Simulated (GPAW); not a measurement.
Runs of GPAW 26.7.0 on ZrS. It takes space group Fm-3m (No. 225, cubic). The conventional cell has a = 5.250 Å, b = 5.250 Å, c = 5.250 Å, α = 90.00°, β = 90.00°, γ = 90.00°. Zr (site symmetry m-3m) is surrounded by 6 S at 2.62 Å. Around S (site symmetry m-3m) lie 6 Zr at 2.62 Å. 

| task | level | potentials or basis | spin | cell | k mesh | smearing | band path | band points | spin axis theta (degrees) | spin axis phi (degrees) | soc after scf | gap on the mesh (eV) | pressure (GPa) | relaxed volume (Å³/atom) |
| --- | --- | --- | --- | --- | --- | --- | --- | --- | --- | --- | --- | --- | --- | --- |
| band structure | LDA | the program's PAW data sets (release 1.2.1) made for this functional, pw | SOC, no magnetisation | as given | 7 × 7 × 7 | fermi-dirac 0.05 eV | GXWKGLUWLK,UX | 60 | 90 | 45 | second variation | - | -9.7 | - |
| band structure | PBEsol | PAW data sets generated in the run's folder for this functional, pw | SOC, no magnetisation | as given | 7 × 7 × 7 | fermi-dirac 0.05 eV | GXWKGLUWLK,UX | 100 | 0 | 0 | second variation | - | -6.9 | - |
| relaxation of cell and atoms | BLYP+D4 | PAW data sets generated in the run's folder for this functional, pw | off | relaxed | 9 × 9 × 9 | fermi-dirac 0.05 eV | - | - | - | - | - | none | 0.0 | 17.87 |
| single point | PBEsol | PAW data sets generated in the run's folder for this functional, pw | off | as given | 9 × 9 × 9 | gaussian 0.05 eV | - | - | - | - | - | none | -7.1 | - |
| relaxation of cell and atoms | PBEsol+D4 | PAW data sets generated in the run's folder for this functional, pw | off | relaxed | 9 × 9 × 9 | fermi-dirac 0.05 eV | - | - | - | - | - | none | 0.0 | (c) |
| relaxation of cell and atoms | RPBE+D3(BJ) | the program's PAW data sets (release 1.2.1) made for this functional, pw | off | relaxed | 9 × 9 × 9 | fermi-dirac 0.05 eV | - | - | - | - | - | none | -0.1 | 14.75 |
| relaxation of cell and atoms | BLYP+D3(BJ) | PAW data sets generated in the run's folder for this functional, pw | off | relaxed | 9 × 9 × 9 | fermi-dirac 0.05 eV | - | - | - | - | - | none | 0.0 | (b) |
| relaxation of cell and atoms | RPBE+D4 | the program's PAW data sets (release 1.2.1) made for this functional, pw | off | relaxed | 9 × 9 × 9 | fermi-dirac 0.05 eV | - | - | - | - | - | none | 0.0 | (a) |

Alike in all rows: cutoff (eV) 600.

**Question.** Fill in the values left out.

**Answer.** (a) 17.27; (b) 17.25; (c) 16.95.

Caveats: the real-space grid changes only in steps as the cell moves (some runs); pairwise dispersion overbinds metals, which lowers pressure and volume (some runs); spin-orbit coupling was added after a scalar SCF, so levels and gaps hold it while energy, forces, pressure and moments don't (some runs); this program's spin-orbit splittings come out too wide for heavy elements (some runs); the volume moved by over 15 % at a fixed basis, so the end points are rough (some runs); the volume moved by -18 % from the deposited cell, more than functionals usually miss (some runs).

A k mesh can miss the band edges, and rows without SOC leave out spin-orbit coupling on Zr.

A gap of «none» marks a metal or a gap under the smearing width.

Runs at the PBE level aren't shown here.

Run times: 8 timed runs behind this (inputs of 2 atoms) took 15 s to 3.8 min of wall time each (median 50 s), on one thread of Arm Neoverse V2. Of these: PBEsol single point, 15 s; LDA band structure, 27 s; BLYP+D3(BJ) cell relaxation, 49 s; RPBE+D3(BJ) cell relaxation, 51 s; PBEsol+D4 cell relaxation, 1.7 min; RPBE+D4 cell relaxation, 3.8 min. This isn't a like-for-like benchmark. The hosts were shared, so the times are rough.
